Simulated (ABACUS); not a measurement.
A run of ABACUS 3.10.1 is set up as follows.

File INPUT:

```
INPUT_PARAMETERS
suffix              InTe
calculation         scf
basis_type          lcao
pseudo_dir          ./
orbital_dir         ./
symmetry            1
dft_functional      pbe
ecutwfc             100
pseudo_rcut         10
nspin               1
nbands              19
ks_solver           genelpa
smearing_method     fd
smearing_sigma      0.00367493
scf_thr             1e-07
scf_nmax            100
mixing_type         broyden
mixing_beta         0.7
cal_force           1
cal_stress          1
out_mul             1
out_chg             1
out_pot             2
out_elf             1
```

The input STRU:

```
ATOMIC_SPECIES
Te 127.6000 Te.upf
In 114.8180 In.upf

NUMERICAL_ORBITAL
Te_confined-atom_8au_3s3p3d1f.orb
In_confined-atom_8au_3s3p3d1f.orb

LATTICE_CONSTANT
1.8897261246

LATTICE_VECTORS
0.0000000000 3.0800000000 3.0800000000
3.0800000000 0.0000000000 3.0800000000
3.0800000000 3.0800000000 0.0000000000

ATOMIC_POSITIONS
Direct

Te
0.0
1
0.5000000000 0.5000000000 0.5000000000 1 1 1

In
0.0
1
0.0000000000 0.0000000000 0.0000000000 1 1 1
```

KPT

```
K_POINTS
0
Gamma
8 8 8 0 0 0
```

Potentials or basis: PseudoDojo NC SR 0.4.1 PBE standard, TZDP LCAO (the cutoffs set its grid).

Run with:

```bash
$ OMP_NUM_THREADS=1 mpirun -np 4 abacus > log
```

Q: Estimate the band gap on the k mesh.

A: None (metal or under the smearing width).

Q: What does it give for the pressure?

A: 3.3 GPa.

Q: Estimate the Mulliken charges.

A: Te -0.09; In +0.09 e.

Caveat: the atomic orbitals were generated for these runs and aren't a published set; the basis of atomic orbitals isn't converged, which shifts pressures, moduli and gaps. The run has no spin-orbit coupling, so splittings on Te are missing.

The PBE single point behind this (2 atoms in its input) took 14 s of wall time on 4 MPI ranks of AMD EPYC 7B13 (Zen 3). The host was shared with other jobs.
